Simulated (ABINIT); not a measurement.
**AlPt in ABINIT: the effect of functional**

AlPt:

```
Pt Al
1.0
     3.09155    0.00000    0.00000
     0.00000    3.09155    0.00000
     0.00000    0.00000    3.09155
Pt Al
1 1
Direct
  0.50000 0.50000 0.50000
  0.00000 0.00000 0.00000
```

Measurements of this composition are mostly on another form, of space group No. 198.

Alike in all runs:

```yaml
Program: ABINIT 10.8.3 (patched build)
Task: single point
Potentials_or_basis: JTH PAW PBE v2.0
Cutoff: 517 eV
k_mesh: 9 × 9 × 9
Occupations: fermi-dirac, width 0.05 eV
Spin: no spin polarisation
```

| functional | pressure (GPa) |
| --- | --- |
| LDA | -9.1 |
| PBEsol | -5.7 |
| RPBE | ? |
| BLYP | 6.8 |
| AM05 | -6.5 |
| r2SCAN | -4.3 |
| SCAN | -9.8 |
| revPBE | 1.4 |
| PW91 | -0.3 |
| WC | -4.7 |

What does the run with functional RPBE give?

Pressure 2.2 GPa.

Caveats: the PAW data sets were made with another functional, which shifts forces and pressure a little.

Runs at the PBE level aren't shown here.

Time and hardware: 10 timed runs behind this (inputs of 2 atoms) took 7.7 to 27 s of wall time each (median 12 s), on one thread of Intel Xeon 6975P-C (Granite Rapids). Of these: LDA single point, 7.7 s; r2SCAN single point, 27 s. This isn't a like-for-like benchmark. The hosts were shared with other jobs.
